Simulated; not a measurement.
Runs of the program on P. The cell holds a slab with vacuum, 4 atoms: a = 3.284 Å, b = 34.857 Å, c = 4.632 Å, α = 90.00°, β = 90.00°, γ = 90.00°. The slab is cut from a database's or a generator's crystal, which needn't be the stable form of the element.

| task | level | potentials or basis | k mesh | cutoff (eV) | smearing | basis error allowed | gap on the mesh (eV) | largest force (eV/Å) |
| --- | --- | --- | --- | --- | --- | --- | --- | --- |
| band structure | PBEsol | all-electron LAPW, scalar-relativistic | 8 × 1 × 6 | 224 | fermi-dirac 0.05 eV | 0.002 eV/atom | 0.89 | 0.27 |
| dielectric tensor | PBEsol | all-electron PAW datasets made for the slab | 8 × 1 × 6 | 250 | fixed | - | 0.89 | - |
| phonons | PBEsol | all-electron LAPW, scalar-relativistic | 8 × 1 × 6 | 246 | fermi-dirac 0.05 eV | 0.002 eV/atom | 0.89 | 0.27 |
| single point | PBEsol | all-electron LAPW, scalar-relativistic | 5 × 2 × 4 | 224 | fermi-dirac 0.03 eV | 0.002 eV/atom | 0.88 | 0.27 |
| band structure | LDA | all-electron LAPW, scalar-relativistic | 8 × 1 × 6 | 224 | fermi-dirac 0.05 eV | 0.002 eV/atom | 0.85 | 0.17 |
| band structure | r2SCAN | all-electron LAPW, scalar-relativistic | 8 × 1 × 6 | 223 | fermi-dirac 0.05 eV | 0.002 eV/atom | (a) | (b) |

Alike in all rows: no spin polarisation; cell as given.

Question: Fill in the values left out.

Answer: (a) 1.11; (b) 0.10.

A k mesh can miss the band edges.

The runs don't all hold the same shells in valence.

Runs at the PBE level aren't shown here.

Cost: 6 timed runs behind this took 23 s to 4 min of wall time each (median 77 s), on 2 threads of Arm Neoverse V1. For example: PBEsol single point (4 atoms), 23 s; PBEsol band structure (4 atoms), 75 s; LDA band structure (4 atoms), 78 s; r2SCAN band structure (4 atoms), 84 s; PBEsol phonon run, 4 min. The times give a sense of scale, and aren't a controlled comparison. The hosts were shared with other jobs. The program was a development build.
